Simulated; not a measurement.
**ZrB2 (AlB2 type): from the first guess to the electronic structure**

Aim: bring ZrB2 (AlB2 type) to zero pressure, then compute its bands, density of states and charges.

Method: DFT PBE, scalar-relativistic, plane waves, PAW.

1 further run of the same task is left out (set aside as unsound or not needed).

**What was measured.**

“Chemical Bonding in Epitaxial ZrB2 Studied by X-ray Spectroscopy”, 2018, arxiv:1801.08663 reports, for a ceramic of ZrB2: lattice constant a 3.167 Å; lattice constant c 3.531 Å.

The runs below are set against these values where they give the same quantity.

**1. The structure to begin with**

The structure is hexagonal, space group P6/mmm (No. 191). The conventional cell has a = 3.204 Å, b = 3.204 Å, c = 3.469 Å, α = 90.00°, β = 90.00°, γ = 120.00°. Zr (site symmetry 6/mmm) has 12 B at 2.54 Å as nearest neighbours. B (site symmetry -6m2) has 3 B at 1.85 Å and 6 Zr at 2.54 Å as nearest neighbours.

As a file:

```
Zr B
1.0
     3.20401    0.00000    0.00000
    -1.60200    2.77475    0.00000
     0.00000    0.00000    3.46918
Zr B
1 2
Cartesian
  0.0000 0.0000 0.0000
  0.0000 1.8498 1.7346
  1.6020 0.9249 1.7346
```

**2. Full relaxation**

input.yaml reads:

```yaml
crystal:
  lattice:
    - [3.2040056348, 0.0, 0.0]
    - [-1.6020028174, 2.7747502737, 0.0]
    - [0.0, 0.0, 3.4691757518]
  atoms:
    - { symbol: Zr, position: [0.0, 0.0, 0.0] }
    - { symbol: B, position: [0.3333333333, 0.6666666667, 0.5] }
    - { symbol: B, position: [0.6666666667, 0.3333333333, 0.5] }
basis:
  ecutwfc: 420
  ecutrho_ratio: 4
kpoints:
  mp_grid: { grid: [12, 12, 10] }
hamiltonian:
  xc: pbe
scf:
  occupations: { method: gaussian, width: 0.05 }
output:
  forces: true
  stress: true
  eigenvalues: true
relax:
  f_tol: 0.01
  max_steps: 60
  cell: { stress_tol: 0.04 }
```

Run with:

```
$ dft run input.yaml --threads 2 --pin off --max-ram 2662MiB --backend cpu --events-out ev --progress --plain --runs-dir out
```

What it wrote:

```text
Warning: RAYON_NUM_THREADS=2 ignored (pool sized by the plan → 2); use --threads N
Engine: dft, aarch64-unknown-linux-gnu
Pseudopotentials: kind: paw
Pseudopotential: Zr, paw, valence charge 12, recommended cutoff 420 eV (normal), Zr.paw
Pseudopotential: B, paw, valence charge 3, recommended cutoff 420 eV (normal), B.paw
Functional definition: PBE
  parameter kappa = 0.804
  parameter beta = 0.06672455060314922
  exchange = pbe_x(kappa = kappa, mu = beta*pi^2/3)
  correlation = pbe_c(beta = beta)
Crystal: 3 atoms, lattice volume = 30.842 Å³
Basis set: ecut = 420 eV, 575 PW (Γ), exchange–correlation on 48×48×48 points (8 copies of the dense FFT grid, shifted against one another)
Bands: 13, of which v1, the nominal top of the filled ones, is band 9 counted from 1 (8 counted from 0)
Symmetry: 24 space group operations
Space group: P6/mmm (ITA 191), of the structure as read, at distance tolerance 3.1e-5 Å
k-points: 114 of 1440
Non-local potential: Zr, projectors of the file, l = 0: 3, l = 1: 2, l = 2: 2, l = 3: 2
Non-local potential: B, projectors of the file, l = 0: 2, l = 1: 2, l = 2: 1
PAW form: soft (Blöchl's): semilocal exchange-correlation on the pseudo side does not see the compensation charge
PAW one-centre angular grid: Zr, 590 points (default); XC on 64 Gauss nodes
PAW one-centre angular grid: B, 110 points (default); XC on 64 Gauss nodes
Initial density: superposition of atomic densities (neutral atoms: chi_scale 0, normalization atom), corrected by the library's trained network
Initial wavefunctions: pseudopotential atomic-orbital guess
Functional: x = pbe(κ = 0.804, μ = 0.2195149727645171), c = pbe(β = 0.06672455060314922)
SCF iter   1: F=—  HF=-4498.701791 eV  |F-HF|=—  |Δ(HF+E_count)|=         —  Δρ=1.62e-3  dr2=7.00e-4  ethr=1.77e-3  ⟨swp⟩=5.0  Hψ=7251  notcnv=0
preconditioner: auto → none  [insulator: Δε(μ)=0.053 eV  Ē_g=8.849 eV  σ=0.050 eV  W_gap=0.54  n_scr=8 (ndim 8)  ℏωp=21.1 eV  f_vac=0.000  D(μ)=0.23/eV (n_scr^D=0)  ε∞_Penn≈6.7]
SCF iter   2: F=—  HF=-4498.701676 eV  |F-HF|=—  |Δ(HF+E_count)|=   1.15e-4  Δρ=7.11e-4  dr2=7.62e-5  ethr=3.89e-6  ⟨swp⟩=2.5  Hψ=3238  notcnv=0
SCF iter   3: F=—  HF=-4498.701702 eV  |F-HF|=—  |Δ(HF+E_count)|=   2.58e-5  Δρ=3.80e-4  dr2=1.43e-5  ethr=4.23e-7  ⟨swp⟩=2.0  Hψ=2175  notcnv=0
SCF iter   4: F=—  HF=-4498.701715 eV  |F-HF|=—  |Δ(HF+E_count)|=   1.38e-5  Δρ=1.66e-4  dr2=2.87e-6  ethr=7.97e-8  ⟨swp⟩=2.9  Hψ=2388  notcnv=0
SCF iter   5: F=—  HF=-4498.701718 eV  |F-HF|=—  |Δ(HF+E_count)|=   2.90e-6  Δρ=4.21e-5  dr2=2.21e-7  ethr=1.59e-8  ⟨swp⟩=2.7  Hψ=2257  notcnv=0
SCF iter   6: F=-4498.701718 eV  HF=-4498.701718 eV  |F-HF|=1.62e-9  |Δ(HF+E_count)|=   1.40e-7  Δρ=6.28e-6  dr2=4.77e-9  ethr=5.56e-10  ⟨swp⟩=5.0  Hψ=6706  notcnv=0
SCF 1 converged in 6 iterations: F = -4498.701718 eV  dr2 = 4.77e-9
relax step   1: F+E_penalty+E_count = -4498.70171848 eV  Δ(F+E_penalty+E_count) = +0.000e0 eV  max|allowed force component| = 1.604e-16 eV/Å  Δτ_max = 0.0000 Å  P = -0.319 GPa  Ω = 30.842 Å³  (6 SCF iters, dr2 threshold 1.00e-7 eV, accepted)
Crystal: 3 atoms, lattice volume = 31.224 Å³
Basis set: ecut = 420 eV, 565 PW (Γ), exchange–correlation on 48×48×48 points (8 copies of the dense FFT grid, shifted against one another)
Initial density: handed on by an earlier stage of this run
Initial wavefunctions: those handed on with the density
iter 1 solved again at ethr=2.65e-5 eV; its pass at ethr=3.10e-3 eV (dr2=4.78e-3 eV) is discarded
SCF iter   1: F=—  HF=-4498.714285 eV  |F-HF|=—  |Δ(HF+E_count)|=         —  Δρ=4.19e-3  dr2=4.85e-3  ethr=2.65e-5  ⟨swp⟩=1.1  Hψ=10858  notcnv=0
preconditioner: auto → none  [metal: Δε(μ)=0.048 eV  Ē_g=8.732 eV  σ=0.050 eV  W_gap=0.44  n_scr=8 (ndim 8)  ℏωp=21.0 eV  f_vac=0.000  D(μ)=0.34/eV (n_scr^D=0)]
SCF iter   2: F=—  HF=-4498.712732 eV  |F-HF|=—  |Δ(HF+E_count)|=   1.55e-3  Δρ=1.63e-3  dr2=5.51e-4  ethr=2.65e-5  ⟨swp⟩=2.2  Hψ=2299  notcnv=0
SCF iter   3: F=—  HF=-4498.712598 eV  |F-HF|=—  |Δ(HF+E_count)|=   1.34e-4  Δρ=2.60e-4  dr2=7.57e-6  ethr=3.06e-6  ⟨swp⟩=2.4  Hψ=2278  notcnv=0
SCF iter   4: F=—  HF=-4498.712625 eV  |F-HF|=—  |Δ(HF+E_count)|=   2.64e-5  Δρ=3.53e-5  dr2=1.06e-7  ethr=4.21e-8  ⟨swp⟩=1.1  Hψ=1529  notcnv=0
iter 5 did not close the SCF: its close was put off for the readings that it lacked (scf_convergence_deferred on its scf_iter line)
SCF iter   5: F=-4498.712625 eV  HF=-4498.712625 eV  |F-HF|=1.01e-9  |Δ(HF+E_count)|=   5.55e-8  Δρ=3.06e-6  dr2=8.75e-10  ethr=5.89e-10  ⟨swp⟩=2.4  Hψ=2500  notcnv=0
SCF iter   6: F=-4498.712625 eV  HF=-4498.712625 eV  |F-HF|=6.37e-12  |Δ(HF+E_count)|=   1.14e-9  Δρ=1.89e-7  dr2=1.28e-11  ethr=4.86e-12  ⟨swp⟩=1.1  Hψ=4151  notcnv=0
SCF 2 converged in 6 iterations: F = -4498.712625 eV  dr2 = 1.28e-11
relax step   2: F+E_penalty+E_count = -4498.71262469 eV  Δ(F+E_penalty+E_count) = -1.091e-2 eV  max|allowed force component| = 3.824e-16 eV/Å  Δτ_max = 0.0000 Å  P = -2.561 GPa  Ω = 31.224 Å³  energy of the carried Pulay correction = -5.741e-4 eV  (6 SCF iters, dr2 threshold 3.00e-7 eV, accepted)
Crystal: 3 atoms, lattice volume = 30.930 Å³
iter 1 solved again at ethr=2.87e-6 eV; its pass at ethr=3.10e-3 eV (dr2=5.16e-4 eV) is discarded
SCF iter   1: F=—  HF=-4498.722347 eV  |F-HF|=—  |Δ(HF+E_count)|=         —  Δρ=1.37e-3  dr2=5.38e-4  ethr=2.87e-6  ⟨swp⟩=2.0  Hψ=10692  notcnv=0
preconditioner: auto → none  [metal: Δε(μ)=0.030 eV  Ē_g=8.812 eV  σ=0.050 eV  W_gap=0.32  n_scr=8 (ndim 8)  ℏωp=21.1 eV  f_vac=0.000  D(μ)=0.49/eV (n_scr^D=0)]
SCF iter   2: F=—  HF=-4498.722190 eV  |F-HF|=—  |Δ(HF+E_count)|=   1.57e-4  Δρ=5.47e-4  dr2=4.97e-5  ethr=2.87e-6  ⟨swp⟩=2.5  Hψ=2234  notcnv=0
SCF iter   3: F=—  HF=-4498.722197 eV  |F-HF|=—  |Δ(HF+E_count)|=   7.38e-6  Δρ=1.20e-4  dr2=1.66e-6  ethr=2.76e-7  ⟨swp⟩=1.7  Hψ=1730  notcnv=0
iter 4 did not close the SCF: its close was put off for the readings that it lacked (scf_convergence_deferred on its scf_iter line)
SCF iter   4: F=-4498.722198 eV  HF=-4498.722198 eV  |F-HF|=2.49e-9  |Δ(HF+E_count)|=   1.10e-7  Δρ=6.84e-6  dr2=4.97e-9  ethr=9.20e-9  ⟨swp⟩=1.1  Hψ=1527  notcnv=0
iter 5 did not close the SCF: its close was put off for the readings that it lacked (scf_convergence_deferred on its scf_iter line)
SCF iter   5: F=-4498.722198 eV  HF=-4498.722198 eV  |F-HF|=5.73e-11  |Δ(HF+E_count)|=   3.98e-9  Δρ=1.05e-6  dr2=1.39e-10  ethr=2.76e-11  ⟨swp⟩=2.5  Hψ=2416  notcnv=0
SCF iter   6: F=-4498.722198 eV  HF=-4498.722198 eV  |F-HF|=3.64e-12  |Δ(HF+E_count)|=  8.00e-11  Δρ=2.02e-7  dr2=5.98e-12  ethr=1.00e-12  ⟨swp⟩=1.1  Hψ=4543  notcnv=0
SCF 3 converged in 6 iterations: F = -4498.722198 eV  dr2 = 5.98e-12
relax step   3: F+E_penalty+E_count = -4498.72219759 eV  Δ(F+E_penalty+E_count) = -9.573e-3 eV  max|allowed force component| = 3.886e-16 eV/Å  Δτ_max = 0.0000 Å  P = -0.641 GPa  Ω = 30.930 Å³  energy of the carried Pulay correction = -1.832e-4 eV  (6 SCF iters, dr2 threshold 3.00e-7 eV, accepted)
Crystal: 3 atoms, lattice volume = 30.850 Å³
iter 1 solved again at ethr=3.02e-7 eV; its pass at ethr=3.10e-3 eV (dr2=5.43e-5 eV) is discarded
SCF iter   1: F=—  HF=-4498.722466 eV  |F-HF|=—  |Δ(HF+E_count)|=         —  Δρ=2.87e-4  dr2=5.02e-5  ethr=3.02e-7  ⟨swp⟩=1.5  Hψ=9036  notcnv=0
preconditioner: auto → none  [metal: Δε(μ)=0.021 eV  Ē_g=8.830 eV  σ=0.050 eV  W_gap=0.23  n_scr=8 (ndim 8)  ℏωp=21.1 eV  f_vac=0.000  D(μ)=0.49/eV (n_scr^D=0)]
SCF iter   2: F=—  HF=-4498.722467 eV  |F-HF|=—  |Δ(HF+E_count)|=   9.35e-7  Δρ=8.65e-5  dr2=3.84e-6  ethr=2.79e-7  ⟨swp⟩=2.2  Hψ=1864  notcnv=0
iter 3 did not close the SCF: its close was put off for the readings that it lacked (scf_convergence_deferred on its scf_iter line)
SCF iter   3: F=-4498.722466 eV  HF=-4498.722466 eV  |F-HF|=3.38e-9  |Δ(HF+E_count)|=   1.17e-6  Δρ=1.17e-5  dr2=2.24e-8  ethr=2.14e-8  ⟨swp⟩=2.0  Hψ=1962  notcnv=0
iter 4 did not close the SCF: its close was put off for the readings that it lacked (scf_convergence_deferred on its scf_iter line)
SCF iter   4: F=-4498.722466 eV  HF=-4498.722466 eV  |F-HF|=2.21e-10  |Δ(HF+E_count)|=  6.57e-10  Δρ=2.10e-6  dr2=5.17e-10  ethr=1.24e-10  ⟨swp⟩=2.3  Hψ=2429  notcnv=0
iter 5 did not close the SCF: its close was put off for the readings that it lacked (scf_convergence_deferred on its scf_iter line)
SCF iter   5: F=-4498.722466 eV  HF=-4498.722466 eV  |F-HF|=1.82e-12  |Δ(HF+E_count)|=  2.66e-10  Δρ=1.43e-7  dr2=2.33e-12  ethr=2.87e-12  ⟨swp⟩=2.1  Hψ=2504  notcnv=0
SCF iter   6: F=-4498.722466 eV  HF=-4498.722466 eV  |F-HF|=1.82e-12  |Δ(HF+E_count)|=    0.00e0  Δρ=2.74e-8  dr2=9.32e-14  ethr=1.00e-12  ⟨swp⟩=1.0  Hψ=3455  notcnv=0
SCF 4 converged in 6 iterations: F = -4498.722466 eV  dr2 = 9.32e-14
relax step   4: F+E_penalty+E_count = -4498.72246554 eV  Δ(F+E_penalty+E_count) = -2.679e-4 eV  max|allowed force component| = 3.084e-16 eV/Å  Δτ_max = 0.0000 Å  P = -0.028 GPa  Ω = 30.850 Å³  energy of the carried Pulay correction = -8.628e-5 eV  (6 SCF iters, dr2 threshold 3.00e-7 eV, accepted)
Initial wavefunctions: pseudopotential atomic-orbital guess (no wavefunctions were taken with the density)
iter 1 solved again at ethr=6.46e-8 eV; its pass at ethr=3.10e-3 eV (dr2=1.16e-5 eV) is discarded
SCF iter   1: F=—  HF=-4498.722649 eV  |F-HF|=—  |Δ(HF+E_count)|=         —  Δρ=6.20e-5  dr2=1.14e-7  ethr=6.46e-8  ⟨swp⟩=3.0  Hψ=11373  notcnv=0
preconditioner: auto → none  [metal: Δε(μ)=0.021 eV  Ē_g=8.827 eV  σ=0.050 eV  W_gap=0.23  n_scr=8 (ndim 8)  ℏωp=21.1 eV  f_vac=0.000  D(μ)=0.49/eV (n_scr^D=0)]
SCF iter   2: F=—  HF=-4498.722666 eV  |F-HF|=—  |Δ(HF+E_count)|=   1.61e-5  Δρ=3.15e-5  dr2=2.86e-8  ethr=6.34e-10  ⟨swp⟩=2.6  Hψ=2435  notcnv=0
SCF iter   3: F=—  HF=-4498.722666 eV  |F-HF|=—  |Δ(HF+E_count)|=   2.37e-7  Δρ=1.42e-6  dr2=3.55e-10  ethr=1.59e-10  ⟨swp⟩=2.0  Hψ=2050  notcnv=0
iter 4 did not close the SCF: its close was put off for the readings that it lacked (scf_convergence_deferred on its scf_iter line)
SCF iter   4: F=-4498.722666 eV  HF=-4498.722666 eV  |F-HF|=3.64e-12  |Δ(HF+E_count)|=  4.46e-11  Δρ=2.50e-7  dr2=4.66e-12  ethr=1.97e-12  ⟨swp⟩=2.0  Hψ=2479  notcnv=0
iter 5 did not close the SCF: its close was put off for the readings that it lacked (scf_convergence_deferred on its scf_iter line)
SCF iter   5: F=-4498.722666 eV  HF=-4498.722666 eV  |F-HF|=9.09e-13  |Δ(HF+E_count)|=  4.55e-12  Δρ=3.99e-8  dr2=1.84e-13  ethr=1.00e-12  ⟨swp⟩=1.0  Hψ=1482  notcnv=0
iter 6 did not close the SCF: its close was put off for the readings that it lacked (scf_convergence_deferred on its scf_iter line)
SCF iter   6: F=-4498.722666 eV  HF=-4498.722666 eV  |F-HF|=0.00e0  |Δ(HF+E_count)|=  1.82e-12  Δρ=1.11e-8  dr2=2.75e-14  ethr=1.00e-12  ⟨swp⟩=1.0  Hψ=1482  notcnv=0
iter 7 did not close the SCF: its close was put off for the readings that it lacked (scf_convergence_deferred on its scf_iter line)
SCF iter   7: F=-4498.722666 eV  HF=-4498.722666 eV  |F-HF|=1.82e-12  |Δ(HF+E_count)|=  1.82e-12  Δρ=2.20e-9  dr2=5.13e-16  ethr=1.00e-12  ⟨swp⟩=1.0  Hψ=1482  notcnv=0
SCF iter   8: F=-4498.722666 eV  HF=-4498.722666 eV  |F-HF|=9.09e-13  |Δ(HF+E_count)|=  9.09e-13  Δρ=6.39e-10  dr2=1.28e-16  ethr=1.00e-12  ⟨swp⟩=2.0  Hψ=4169  notcnv=0
SCF 5 converged in 8 iterations: F = -4498.722666 eV  dr2 = 1.28e-16
relax step   5: F+E_penalty+E_count = -4498.72266576 eV  Δ(F+E_penalty+E_count) = -2.002e-4 eV  max|allowed force component| = 3.269e-16 eV/Å  Δτ_max = 0.0000 Å  P = -0.018 GPa  Ω = 30.850 Å³  stress off target by 3.98e-2 GPa  SCF on the basis re-selected at this cell (its energy is not comparable with the rows above)  (8 SCF iters)
basis re-selected at this cell: Δ(F+E_penalty+E_count) = -2.002e-4 eV, ΔP = +0.010 GPa vs the last step (what re-selecting the basis moved, of the pressure what is left beyond the Pulay correction that the steps carried, after the strain that the cell walked since its last selection, with what the two solves' SCF thresholds leave and, on support functions, any second-order correction that the steps lacked; it is no measure of the basis error at this ecutwfc). This SCF's stress stands 3.98e-2 GPa from its target on what of the cell is left free (relax.cell.stress_tol is 4.00e-2 GPa) and its largest allowed force component is 3.27e-16 eV/Å (relax.f_tol is 1.00e-2 eV/Å): within both
SCF converged after 8 iterations
Free energy (F): -4498.722666 eV
Harris-Foulkes:  -4498.722666 eV  (|F-HF|=9.09e-13)
Internal energy: -4498.722052 eV  (E = F + TS)
E sigma→0 (E₀):  -4498.722359 eV
Entropy (-TS):   -0.000614 eV (-0.205 meV/atom)
Fermi energy:    15.844055 eV
--- Per-component energies (eV) ---
  E_band       = -26.274454
  E_kinetic    = 434.895966
  E_local      = -558.261567  (includes V_loc(G=0)·N_el)
  E_nonlocal   = 100.550566
  E_hartree    = 176.517618
  E_xc         = -228.862630
  E_vxc        = -271.227493  (∫ρ·V_xc dr)
  E_paw        = -3110.878376  (= ΣΔE_a)
  E_vpaw       = -85.267177  (= ΣTr[D̂ρ^β])
  E_aug_tail   = 0.000016  (compensation charges beyond the density's cutoff)
  E_ewald      = -1312.683644
  E_smearing   = -0.000614  (= −TS)
  E_closure    = -0.000000  (closes the sum)
  Σ components = -4498.722666   (vs F -4498.722666, Δ=0.00e0)
--- Forces (eV/Å), atoms counted from 1 ---
  atom   1  Zr     0.00000000     0.00000000     0.00000000
  atom   2  B      0.00000000     0.00000000     0.00000000
  atom   3  B      0.00000000    -0.00000000    -0.00000000
  max |Σ_I F_I| component: 7.40e-17 eV/Å
--- Stress (GPa, compression-positive) ---
       -0.039784      -0.000000      -0.000000
       -0.000000      -0.039784      -0.000000
       -0.000000      -0.000000       0.025317
  P = ⅓ Tr σ = -0.0181 GPa (-0.181 kbar)
--- Band table (eV; the first three rows and the last of 114) ---
  k-point 0: bands = ["-32.9024", "-11.0901", "-10.5376", "-10.5376", "3.0207", "13.1324", "13.1324", "13.1557", "13.3717", "19.1214", "19.1214", "19.8751", "19.8751"]
  k-point 1: bands = ["-32.9006", "-11.1253", "-10.5353", "-10.5353", "3.1669", "12.1904", "13.2256", "13.2256", "14.2893", "18.4206", "18.4206", "19.5742", "19.5742"]
  k-point 2: bands = ["-32.8960", "-11.2159", "-10.5291", "-10.5291", "3.5767", "11.0891", "13.5003", "13.5003", "15.2931", "17.4585", "17.4585", "18.8134", "18.8134"]
  k-point 113: bands = ["-32.7550", "-11.1714", "-11.1376", "-11.1376", "7.0103", "7.0103", "10.8090", "13.0681", "13.0681", "19.7853", "21.7135", "21.7135", "22.2610"]
--- Relaxed structure (4 steps of the walk, 4 accepted, 1 SCFs on fresh bases) ---
  F+E_penalty+E_count = -4498.72266576 eV   max|allowed force component| = 3.269e-16 eV/Å   (the final SCF, on the basis selected at the relaxed cell)
  cell:  # Å, volume = 30.8502 Å³
    - [3.1709581026775453, 2.5005825472872186e-34, 1.8856851995936406e-34]
    - [-1.5854790513387726, 2.7461302712548585, 1.931930776907776e-35]
    - [1.3315750417283183e-34, 1.4203467111768727e-34, 3.542792930306095]
  atoms:
    - { symbol: Zr, position: [-9.242026339015056e-34, 1.5424250468589358e-35, 1.339696739138402e-35] }
    - { symbol: B, position: [0.33333333333333326, 0.6666666666666665, 0.4999999999999999] }
    - { symbol: B, position: [0.6666666666666666, 0.33333333333333326, 0.4999999999999999] }
```

Wall time 13 s (2 threads of Arm Neoverse N1, shared host); peak memory 0.35 GiB.

Step by step:

```csv
step,energy from step 1 (meV/atom),largest force component (eV/Å),pressure (GPa),volume (Å³/atom)
1,0.0,0.000,-0.32,10.281
2,-3.6,0.000,-2.56,10.408
3,-6.8,0.000,-0.64,10.310
4,-6.9,0.000,-0.03,10.283
5,-7.0,0.000,-0.02,10.283
```

Step 1 is the start. Step 5 repeats the geometry before it on a plane-wave basis chosen anew for the final cell, which shifts the energy by -0.1 meV/atom. The run keeps the 24 symmetry operations that it found, so it can't reach a distortion that breaks them.

Result: volume 10.283 Å³/atom, pressure -0.02 GPa, metallic.

[end of part 1 of 2]
